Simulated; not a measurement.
# SCF settings and convergence: Ni

System: Ni, a measured crystal structure (space group Fm-3m); the cell holds 1 atom. Source: COD entry 9012987; it may be a high-temperature, high-pressure or metastable form.

```
CELL_PARAMETERS angstrom
0.00000 1.76780 1.76780
1.76780 0.00000 1.76780
1.76780 1.76780 0.00000
ATOMIC_POSITIONS crystal
Ni 0.00000 0.00000 0.00000
```

Atoms are numbered from 1 in the order listed.

These are results of DFT, PBE, PAW, plane waves, scalar-relativistic, not measurements.

```
Plane-wave cutoff : 420 eV
k-point mesh      : 14×14×14 (Γ-centred)
Occupations       : Fermi–Dirac smearing, 0.05 eV
Spin              : off
```

The starting density is a sum of atomic densities corrected by a trained network, so it is already close to self-consistency.

Spin is off, though the compound may be magnetic.

Command:
```sh
dft run input.yaml --threads 2 --pin off --max-ram 5120MiB --backend cpu --events-out ev --progress --plain --runs-dir out
```

Machine: 2 threads of Arm Neoverse V1 (shared host).

Each row changes the named settings. The search for lower states is off throughout, and rows that name a mixer don't switch to direct minimisation unless they say so. “A, then B” is a new run with the settings A changed by B. Counts include iterations that the program adds to test a close or to solve more bands, and some failed runs stop two short of their limit.

```csv
settings,iteration limit,outcome,wall time (s),result against the default run
default SCF settings,default,converged in 6 iterations,0.92,reference
"Anderson, β 0.02, history 8, no preconditioner",50,converged in 10 iterations,0.85,the same free energy
"Gaussian smearing, width 2.0 eV",50,converged in 6 iterations,0.73,"free energy shifted by -1357 meV/atom, zero-width estimate shifted by -280 meV/atom, so these numbers say nothing of the material, pressure 10.7 GPa against -3.9"
"linear mixing, β 0.5, no preconditioner",50,not converged after 50 iterations,5.5,cycles
"linear mixing, β 0.5, no preconditioner, then β lowered to 0.125",50,converged in 29 iterations,1.4,the same free energy
"linear mixing, β 0.5, no preconditioner, then a switch to direct minimisation allowed after 20 iterations, with a limit of 50",50,converged in 27 iterations,4.9,the same free energy
"linear mixing, β 0.5, no preconditioner, then mixing history raised to 8",50,converged in 7 iterations,0.72,the same free energy
"linear mixing, β 0.5, no preconditioner, then Kerker preconditioner added",50,converged in 9 iterations,0.83,the same free energy
density-residual threshold 1e-4 eV,default,converged in 6 iterations,0.69,"the same free energy, the program's other tests kept it going past the loose threshold"
"Anderson, β 3.0, history 8",50,input refused,0.02,"invalid value for `scf.mixing.beta`: must be finite and in (0, 1]; got 3"
"Anderson, β 3.0, history 8, then β lowered to 0.75",50,converged in 6 iterations,0.75,the same free energy
k-point mesh 7x7x7,50,converged in 6 iterations,0.33,free energy shifted by -6.6 meV/atom
cutoff 300 eV,50,converged in 6 iterations,0.54,"free energy shifted by +274 meV/atom, so these numbers say nothing of the material, pressure -1.2 GPa against -3.9"
"cold smearing, width 0.15 eV",50,converged in 6 iterations,0.68,"free energy shifted by +16.4 meV/atom, zero-width estimate shifted by +2.5 meV/atom, pressure -4.1 GPa against -3.9"
"Anderson, β 0.02, history 2, no preconditioner",50,converged in 25 iterations,1.4,the same free energy
tetrahedron occupations,50,converged in 5 iterations,0.71,"free energy shifted by +14.2 meV/atom, zero-width estimate shifted by -1.4 meV/atom, pressure -4.2 GPa against -3.9"
```

With the default settings (MSR1 mixing, preconditioner none) the run converges, with no gap on the k-mesh. At the default threshold and band count the same state takes 6 iterations at best (“default SCF settings”) and 29 at worst (“linear mixing, β 0.5, no preconditioner, then β lowered to 0.125”). 2 of 16 runs gave no result.
